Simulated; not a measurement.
# Sb2Ru (Pnnm): equation of state

Aim: energy against volume of Sb2Ru in PBEsol, for its equilibrium volume and stiffness.

Program: an electronic-structure code. These are calculated values, not measurements. Logs are shortened: lines on timing, memory, paths and dates and some standing lists are left out, and cuts for length are marked.

### Step 1. The structure

The structure is orthorhombic, space group Pnnm (No. 58). The conventional cell has a = 5.951 Å, b = 6.674 Å, c = 3.179 Å, α = 90.00°, β = 90.00°, γ = 90.00°. Sb (site symmetry m) has 3 Ru at 2.63 to 2.65 Å and 1 Sb at 2.86 Å as nearest neighbours. Ru (site symmetry 2/m) is surrounded by 6 Sb at 2.63 to 2.65 Å.

### Step 2. Single point, PBEsol, 19.78 Å³/atom (volume scaled by 0.94)

File input.yaml:

```yaml
crystal:
  lattice:
    - [5.8299087674, 0.0, 0.0]
    - [0.0, 6.5380515654, 0.0]
    - [0.0, 0.0, 3.1141042396]
  atoms:
    - { symbol: Sb, position: [0.3188, 0.859, 0.5] }
    - { symbol: Sb, position: [0.6812, 0.141, 0.5] }
    - { symbol: Sb, position: [0.8188, 0.641, 0.0] }
    - { symbol: Sb, position: [0.1812, 0.359, 0.0] }
    - { symbol: Ru, position: [0.5, 0.5, 0.5] }
    - { symbol: Ru, position: [0.0, 0.0, 0.0] }
hamiltonian:
  xc: pbesol
  pseudopotentials: { kind: paw }
kpoints:
  mp_grid: { grid: [5, 4, 8] }
scf:
  occupations: { method: fermi_dirac, width: 0.05 }
output:
  forces: true
  stress: true
  eigenvalues: true
```

Potentials or basis: built-in PAW.

The run is started by

```bash
dft run input.yaml --threads 2 --pin off --max-ram 5632MiB --backend cpu --events-out ev --progress --plain --runs-dir out
```

Standard output:

```text
Warning: RAYON_NUM_THREADS=2 ignored (pool sized by the plan → 2); use --threads N
Engine: dft, aarch64-unknown-linux-gnu
Pseudopotentials: kind: paw
Pseudopotential: Sb, paw, valence charge 15, recommended cutoff 420 eV (normal), Sb.paw
Pseudopotential: Ru, paw, valence charge 16, recommended cutoff 420 eV (normal), Ru.paw
Functional definition: PBEsol
  exchange = pbesol_x
  correlation = pbesol_c
Crystal: 6 atoms, lattice volume = 118.698 Å³
Basis set: ecut = 420 eV, 2305 PW (Γ), exchange–correlation on 80×90×48 points (8 copies of the dense FFT grid, shifted against one another)
Bands: 56, of which v1, the nominal top of the filled ones, is band 46 counted from 1 (45 counted from 0)
Symmetry: 8 space group operations
Space group: Pnnm (ITA 58), of the structure as read, at distance tolerance 4.9e-5 Å
k-points: 45 of 160
Non-local potential: Sb, projectors of the file, l = 0: 2, l = 1: 2, l = 2: 2, l = 3: 2
Non-local potential: Ru, projectors of the file, l = 0: 3, l = 1: 2, l = 2: 2, l = 3: 1
PAW form: soft (Blöchl's): semilocal exchange-correlation on the pseudo side does not see the compensation charge
PAW frozen core: Sb, regenerated for the run's functional, and the local potential with it (the file was generated under x = pbe(κ = 0.804, μ = 0.2195149727645171), c = pbe(β = 0.06672455060314922))
PAW frozen core: Ru, regenerated for the run's functional, and the local potential with it (the file was generated under x = pbe(κ = 0.804, μ = 0.2195149727645171), c = pbe(β = 0.06672455060314922))
PAW one-centre angular grid: Sb, 590 points (default); XC on 64 Gauss nodes
PAW one-centre angular grid: Ru, 590 points (default); XC on 64 Gauss nodes
Initial density: superposition of atomic densities (neutral atoms: chi_scale 0, normalization atom), corrected by the library's trained network
Initial wavefunctions: pseudopotential atomic-orbital guess
Functional: x = pbesol(κ = 0.804, μ = 0.12345679012345678), c = pbesol(β = 0.046)
SCF iter   1: F=—  HF=-37266.694708 eV  |F-HF|=—  |Δ(HF+E_count)|=         —  Δρ=7.34e-3  dr2=7.49e-2  ethr=1.77e-3  ⟨swp⟩=6.7  Hψ=9663  notcnv=0  defer=15
preconditioner: auto → Resta (q_TF=auto, 2.615 Å⁻¹)  ε∞=3.0  [insulator: Δε(μ)=0.150 eV  Ē_g=20.948 eV  σ=0.050 eV  W_gap=0.61  n_scr=38 (ndim 8)  ℏωp=29.7 eV  f_vac=0.000  D(μ)=0.24/eV (n_scr^D=0)  ε∞_Penn≈3.0]
SCF iter   2: F=—  HF=-37266.682394 eV  |F-HF|=—  |Δ(HF+E_count)|=   1.23e-2  Δρ=2.84e-3  dr2=1.15e-2  ethr=8.14e-5  ⟨swp⟩=2.0  Hψ=3343  notcnv=0  defer=86
preconditioner: auto → Kerker (q_TF=auto, 2.615 Å⁻¹)  [metal: Δε(μ)=0.113 eV  Ē_g=20.962 eV  σ=0.050 eV  W_gap=0.49  n_scr=38 (ndim 8)  ℏωp=29.7 eV  f_vac=0.000  D(μ)=0.31/eV (n_scr^D=0)]
SCF iter   3: F=—  HF=-37266.680621 eV  |F-HF|=—  |Δ(HF+E_count)|=   1.77e-3  Δρ=5.21e-4  dr2=2.44e-4  ethr=1.25e-5  ⟨swp⟩=2.0  Hψ=2842  notcnv=0  defer=86
SCF iter   4: F=—  HF=-37266.680589 eV  |F-HF|=—  |Δ(HF+E_count)|=   3.17e-5  Δρ=1.00e-4  dr2=1.93e-5  ethr=2.65e-7  ⟨swp⟩=2.0  Hψ=4411  notcnv=0  defer=86
SCF iter   5: F=—  HF=-37266.680616 eV  |F-HF|=—  |Δ(HF+E_count)|=   2.69e-5  Δρ=2.89e-5  dr2=1.21e-6  ethr=2.10e-8  ⟨swp⟩=2.1  Hψ=3258  notcnv=0  defer=86
SCF iter   6: F=-37266.680616 eV  HF=-37266.680616 eV  |F-HF|=3.36e-8  |Δ(HF+E_count)|=   2.91e-7  Δρ=7.04e-6  dr2=7.36e-8  ethr=1.09e-10  ⟨swp⟩=10.2  Hψ=12303  notcnv=0
SCF 1 converged in 6 iterations: F = -37266.680616 eV  dr2 = 7.36e-8
SCF converged after 6 iterations
Free energy (F): -37266.680616 eV
Harris-Foulkes:  -37266.680616 eV  (|F-HF|=3.36e-8)
Internal energy: -37266.677465 eV  (E = F + TS)
E sigma→0 (E₀):  -37266.679040 eV
Entropy (-TS):   -0.003151 eV (-0.525 meV/atom)
Fermi energy:    15.712425 eV
--- Per-component energies (eV) ---
  E_band       = -651.633276
  E_kinetic    = 1879.323069
  E_local      = -8705.657458  (includes V_loc(G=0)·N_el)
  E_nonlocal   = 2158.308134
  E_hartree    = 3664.877769
  E_xc         = -936.743941
  E_vxc        = -874.575851  (∫ρ·V_xc dr)
  E_paw        = -24808.420161  (= ΣΔE_a)
  E_vpaw       = -2438.763866  (= ΣTr[D̂ρ^β])
  E_aug_tail   = -0.000403  (compensation charges beyond the density's cutoff)
  E_ewald      = -10520.198495
  E_core_change = 1.834020  (= ΣΔE_core)
  E_smearing   = -0.003151  (= −TS)
  E_closure    = 0.000000  (closes the sum)
  Σ components = -37266.680616   (vs F -37266.680616, Δ=0.00e0)
--- Forces (eV/Å), atoms counted from 1 ---
  atom   1  Sb     0.10974132    -0.20146842     0.00000000
  atom   2  Sb    -0.10974132     0.20146842     0.00000000
  atom   3  Sb     0.10974132     0.20146842     0.00000000
  atom   4  Sb    -0.10974132    -0.20146842     0.00000000
  atom   5  Ru     0.00000000     0.00000000     0.00000000
  atom   6  Ru     0.00000000     0.00000000     0.00000000
  max |Σ_I F_I| component: 2.78e-17 eV/Å
--- Stress (GPa, compression-positive) ---
       10.743480       0.000000       0.000000
        0.000000       9.345554       0.000000
        0.000000       0.000000       8.155768
  P = ⅓ Tr σ = 9.4149 GPa (94.149 kbar)
--- Band table (eV; the first three rows and the last of 45) ---
  k-point 0: bands = ["-56.4244", "-56.4240", "-26.6185", "-26.6177", "-26.5397", "-26.5384", "-26.3549", "-26.3533", "-13.1696", "-13.1611", "-13.0680", "-13.0659", "-13.0292", "-13.0099", "-12.9824", "-12.9807", "-12.9659", "-12.9589", "-12.9479", "-12.9419", "-12.9345", "-12.9313", "-12.9210", "-12.9209", "-12.8916", "-12.8659", "-12.8430", "-12.8268", "2.7530", "4.9955", "6.0534", "6.5001", "9.5171", "10.2226", "11.4980", "12.0938", "12.4308", "12.7790", "13.0306", "13.6088", "13.8221", "13.8562", "14.4182", "14.9362", "14.9528", "14.9858", "17.6358", "18.2581", "19.4538", "19.9821", "20.6838", "21.3321", "21.3505", "22.9398", "23.2822", "23.6932"]
  k-point 1: bands = ["-56.4230", "-56.4227", "-26.6165", "-26.6157", "-26.5594", "-26.5582", "-26.3530", "-26.3515", "-13.1506", "-13.1427", "-13.0437", "-13.0419", "-13.0379", "-13.0199", "-12.9842", "-12.9746", "-12.9665", "-12.9594", "-12.9484", "-12.9448", "-12.9395", "-12.9382", "-12.9308", "-12.9248", "-12.8891", "-12.8652", "-12.8416", "-12.8276", "3.0035", "5.2156", "6.2329", "6.6486", "9.7931", "10.4749", "11.7281", "11.8727", "12.5435", "12.6100", "12.9530", "13.6645", "14.0300", "14.0829", "14.3792", "14.6509", "14.8064", "14.8955", "16.7765", "17.6931", "18.8584", "19.4063", "20.3751", "21.1023", "21.1298", "21.6426", "21.7691", "23.8260"]
  k-point 2: bands = ["-56.4198", "-56.4196", "-26.6117", "-26.6111", "-26.6066", "-26.6056", "-26.3484", "-26.3473", "-13.1096", "-13.1036", "-13.0568", "-13.0434", "-12.9932", "-12.9851", "-12.9828", "-12.9811", "-12.9613", "-12.9593", "-12.9541", "-12.9520", "-12.9508", "-12.9428", "-12.9401", "-12.9300", "-12.8829", "-12.8645", "-12.8389", "-12.8295", "3.7424", "5.8356", "6.7426", "7.0626", "10.5350", "11.2121", "11.4209", "11.9967", "12.1506", "12.1669", "13.1143", "13.6251", "13.8360", "14.1300", "14.1495", "14.5378", "14.5897", "14.7530", "15.7291", "16.8572", "17.6103", "18.2472", "18.7725", "20.6105", "21.1308", "21.2586", "21.5538", "22.8539"]
  k-point 44: bands = ["-56.4152", "-56.4152", "-26.6725", "-26.6725", "-26.6048", "-26.6048", "-26.3416", "-26.3416", "-13.0777", "-13.0777", "-13.0609", "-13.0609", "-13.0180", "-13.0180", "-12.9849", "-12.9849", "-12.9719", "-12.9719", "-12.9352", "-12.9352", "-12.9054", "-12.9054", "-12.8923", "-12.8923", "-12.8679", "-12.8679", "-12.8374", "-12.8374", "6.3464", "6.3464", "8.0345", "8.0345", "9.8562", "9.8562", "10.5325", "10.5325", "12.2948", "12.2948", "12.8049", "12.8049", "13.8505", "13.8505", "13.9526", "13.9526", "15.6409", "15.6409", "16.4120", "16.4120", "18.2539", "18.2539", "19.0709", "19.0709", "20.7560", "20.7560", "20.9070", "20.9070"]
```

Run time: 7.4 s. Hardware: 2 threads of Arm Neoverse V2, shared host; peak memory 0.53 GiB.

What came out:

```
Free energy            : -37266.6806 eV
Pressure               : 9.4 GPa
Largest force          : 0.229 eV/Å
Band gap on the k mesh : 0.09 eV, indirect (least direct gap 0.46 eV)
```

Caveat: odd divisions of the mesh miss points on the zone boundary, where band edges often lie, so the gap on the mesh can be too wide; spin-orbit coupling is left out, which moves the levels of the heavy elements; the PAW data sets come from PBE, with cores solved anew for the run's functional, which leaves a small shift of forces and pressure.

### Step 3. Single point, PBEsol, 20.20 Å³/atom (volume scaled by 0.96)

input.yaml, as its differences from that of step 2:

```diff
@@ -2,5 +2,5 @@
   lattice:
-    - [5.8299087674, 0.0, 0.0]
-    - [0.0, 6.5380515654, 0.0]
-    - [0.0, 0.0, 3.1141042396]
+    - [5.8709658157, 0.0, 0.0]
+    - [0.0, 6.5840956991, 0.0]
+    - [0.0, 0.0, 3.1360352737]
   atoms:
```

Potentials or basis: built-in PAW.

The run is started by

```bash
dft run input.yaml --threads 2 --pin off --max-ram 5632MiB --backend cpu --events-out ev --progress --plain --runs-dir out
```

Wall time 8.1 s (2 threads of Arm Neoverse V2, shared host); peak memory 0.54 GiB.

The run converged. Its results:

```
Free energy            : -37266.8001 eV
Pressure               : 5.8 GPa
Largest force          : 0.190 eV/Å
Band gap on the k mesh : 0.11 eV, indirect (least direct gap 0.47 eV)
```

Caveat: odd divisions of the mesh miss points on the zone boundary, where band edges often lie, so the gap on the mesh can be too wide; spin-orbit coupling is left out, which moves the levels of the heavy elements; the PAW data sets come from PBE, with cores solved anew for the run's functional, which leaves a small shift of forces and pressure.

### Step 4. Single point, PBEsol, 20.62 Å³/atom (volume scaled by 0.98)

input.yaml, as its differences from that of step 3:

```diff
@@ -2,5 +2,5 @@
   lattice:
-    - [5.8709658157, 0.0, 0.0]
-    - [0.0, 6.5840956991, 0.0]
-    - [0.0, 0.0, 3.1360352737]
+    - [5.9114565146, 0.0, 0.0]
+    - [0.0, 6.6295046906, 0.0]
+    - [0.0, 0.0, 3.1576637867]
   atoms:
```

The run is started by

```bash
dft run input.yaml --threads 2 --pin off --max-ram 5632MiB --backend cpu --events-out ev --progress --plain --runs-dir out
```

It took 7.6 s on 2 threads of Arm Neoverse V2, shared host; peak memory 0.54 GiB.

Results (log left out):

* Free energy: -37266.8660 eV
* Pressure: 2.6 GPa
* Largest force: 0.170 eV/Å
* Band gap on the k mesh: 0.12 eV, indirect (least direct gap 0.48 eV)

Caveat: odd divisions of the mesh miss points on the zone boundary, where band edges often lie, so the gap on the mesh can be too wide; spin-orbit coupling is left out, which moves the levels of the heavy elements; the PAW data sets come from PBE, with cores solved anew for the run's functional, which leaves a small shift of forces and pressure.

### Step 5. Single point, PBEsol, 21.05 Å³/atom

input.yaml, as its differences from that of step 4:

```diff
@@ -2,5 +2,5 @@
   lattice:
-    - [5.9114565146, 0.0, 0.0]
-    - [0.0, 6.6295046906, 0.0]
-    - [0.0, 0.0, 3.1576637867]
+    - [5.9514, 0.0, 0.0]
+    - [0.0, 6.6743, 0.0]
+    - [0.0, 0.0, 3.179]
   atoms:
```

The run is started by

```bash
dft run input.yaml --threads 2 --pin off --max-ram 5632MiB --backend cpu --events-out ev --progress --plain --runs-dir out
```

Wall time 7.4 s (2 threads of Arm Neoverse V2, shared host); peak memory 0.54 GiB.

Results (log left out):

| Item | Value |
| --- | --- |
| Free energy | -37266.8842 eV |
| Pressure | -0.2 GPa |
| Largest force | 0.169 eV/Å |
| Band gap on the k mesh | 0.13 eV, indirect (least direct gap 0.48 eV) |

Caveat: odd divisions of the mesh miss points on the zone boundary, where band edges often lie, so the gap on the mesh can be too wide; spin-orbit coupling is left out, which moves the levels of the heavy elements; the PAW data sets come from PBE, with cores solved anew for the run's functional, which leaves a small shift of forces and pressure.

### Step 6. Single point, PBEsol, 21.47 Å³/atom (volume scaled by 1.02)

input.yaml, as its differences from that of step 5:

```diff
@@ -2,5 +2,5 @@
   lattice:
-    - [5.9514, 0.0, 0.0]
-    - [0.0, 6.6743, 0.0]
-    - [0.0, 0.0, 3.179]
+    - [5.9908143937, 0.0, 0.0]
+    - [0.0, 6.7185019504, 0.0]
+    - [0.0, 0.0, 3.2000535937]
   atoms:
```

Potentials or basis: built-in PAW.

The run is started by

```bash
dft run input.yaml --threads 2 --pin off --max-ram 5632MiB --backend cpu --events-out ev --progress --plain --runs-dir out
```

Run time: 7.8 s. Hardware: 2 threads of Arm Neoverse V2, shared host; peak memory 0.55 GiB.

Results (log left out):

```yaml
Free_energy: -37266.8599 eV
Pressure: -2.8 GPa
Largest_force: 0.184 eV/Å
Band_gap_on_the_k_mesh: 0.15 eV, indirect (least direct gap 0.49 eV)
```

Caveat: odd divisions of the mesh miss points on the zone boundary, where band edges often lie, so the gap on the mesh can be too wide; spin-orbit coupling is left out, which moves the levels of the heavy elements; the PAW data sets come from PBE, with cores solved anew for the run's functional, which leaves a small shift of forces and pressure.

### Step 7. Single point, PBEsol, 21.89 Å³/atom (volume scaled by 1.04)

input.yaml, as its differences from that of step 6:

```diff
@@ -2,5 +2,5 @@
   lattice:
-    - [5.9908143937, 0.0, 0.0]
-    - [0.0, 6.7185019504, 0.0]
-    - [0.0, 0.0, 3.2000535937]
+    - [6.0297168759, 0.0, 0.0]
+    - [0.0, 6.7621298089, 0.0]
+    - [0.0, 0.0, 3.2208337447]
   atoms:
```

The run is started by

```bash
dft run input.yaml --threads 2 --pin off --max-ram 5632MiB --backend cpu --events-out ev --progress --plain --runs-dir out
```

It took 7.8 s on 2 threads of Arm Neoverse V2, shared host; peak memory 0.56 GiB.

It converged, with:

```
Free energy            : -37266.7980 eV
Pressure               : -5.0 GPa
Largest force          : 0.208 eV/Å
Band gap on the k mesh : 0.16 eV, indirect (least direct gap 0.49 eV)
```

Caveat: odd divisions of the mesh miss points on the zone boundary, where band edges often lie, so the gap on the mesh can be too wide; spin-orbit coupling is left out, which moves the levels of the heavy elements; the PAW data sets come from PBE, with cores solved anew for the run's functional, which leaves a small shift of forces and pressure.

### Step 8. Single point, PBEsol, 22.31 Å³/atom (volume scaled by 1.06)

input.yaml, as its differences from that of step 7:

```diff
@@ -2,5 +2,5 @@
   lattice:
-    - [6.0297168759, 0.0, 0.0]
-    - [0.0, 6.7621298089, 0.0]
-    - [0.0, 0.0, 3.2208337447]
+    - [6.0681237514, 0.0, 0.0]
+    - [0.0, 6.8052018607, 0.0]
+    - [0.0, 0.0, 3.2413491625]
   atoms:
```

The run is started by

```bash
dft run input.yaml --threads 2 --pin off --max-ram 5632MiB --backend cpu --events-out ev --progress --plain --runs-dir out
```

Wall time 7.9 s (2 threads of Arm Neoverse V2, shared host); peak memory 0.56 GiB.

Results (log left out):

```yaml
Free_energy: -37266.7026 eV
Pressure: -7.0 GPa
Largest_force: 0.236 eV/Å
Band_gap_on_the_k_mesh: 0.17 eV, indirect (least direct gap 0.50 eV)
```

Caveat: odd divisions of the mesh miss points on the zone boundary, where band edges often lie, so the gap on the mesh can be too wide; spin-orbit coupling is left out, which moves the levels of the heavy elements; the PAW data sets come from PBE, with cores solved anew for the run's functional, which leaves a small shift of forces and pressure.

### Step 9. Equation of state, PBEsol

Potentials or basis: built-in PAW.

This step only gathers the single runs of the series.

What came out:

| Item | Value |
| --- | --- |
| Equilibrium volume | 21.01 Å³/atom |
| Bulk modulus at fixed shape and positions | 136 GPa |
| Pressure derivative of the bulk modulus | 4.8 |

Energy against volume, from the lowest point:
| volume (Å³/atom) | energy (meV/atom) |
| --- | --- |
| 19.783 | 33.93 |
| 20.204 | 14.02 |
| 20.625 | 3.03 |
| 21.046 | 0.00 |
| 21.467 | 4.04 |
| 21.888 | 14.36 |
| 22.308 | 30.26 |

Caveat: the cell was scaled at fixed shape and fractional positions, which overstates the stiffness of a crystal with free parameters, most of all of layers and chains. Spin-orbit coupling is left out, which matters for the levels of Sb.
